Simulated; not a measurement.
## CuNi at several levels of theory

One geometry, relaxed with PBE, and single points on it; plane waves with PAW potentials, scalar-relativistic unless the row names spin-orbit coupling. Collinear spin, which adds to the cost, in r2SCAN; no spin polarisation in PBE, LDA. Meshes are on the primitive cell of 2 atoms. Gaps are the least over mesh and band path; pressure is positive in compression. Smearing is Gaussian, 0.10 eV.

```cif
data_structure
_symmetry_space_group_name_H-M 'R-3m:H'
_symmetry_Int_Tables_number 166
_cell_length_a 2.5133
_cell_length_b 2.5133
_cell_length_c 12.4085
_cell_angle_alpha 90.000
_cell_angle_beta 90.000
_cell_angle_gamma 120.000
_cell_volume 67.88
loop_
_atom_site_label
_atom_site_type_symbol
_atom_site_symmetry_multiplicity
_atom_site_Wyckoff_symbol
_atom_site_fract_x
_atom_site_fract_y
_atom_site_fract_z
_atom_site_occupancy
Cu1 Cu 3 a 0.00000 0.00000 0.00000 1
Ni1 Ni 3 b 0.66667 0.33333 0.83333 1
```

| level | cutoff (eV) | k mesh | gap (eV) | pressure (GPa) | largest moment (μB) | rough cost with bands (core-min) |
| --- | --- | --- | --- | --- | --- | --- |
| PBE | 420 | 21×21×21 | 0 | 0.0 | 0.00 | 2 |

Q: What do r2SCAN, LDA give on the same cell?

A:
| level | cutoff (eV) | k mesh | gap (eV) | pressure (GPa) | largest moment (μB) | rough cost with bands (core-min) |
| --- | --- | --- | --- | --- | --- | --- |
| r2SCAN | 500 | 21×21×21 | 0 | -6.8 | 0.51 | 9 |
| LDA | 420 | 21×21×21 | 0 | -15.7 | 0.00 | 1.8 |

The state reached may not be the lowest one. Spin polarisation was left out for CuNi (a zero moment there is imposed), and a magnetic state may lie lower.

Hardware used for the timed runs behind this: one thread of Arm Neoverse V1. The hosts were shared with other jobs. The program was a development build.
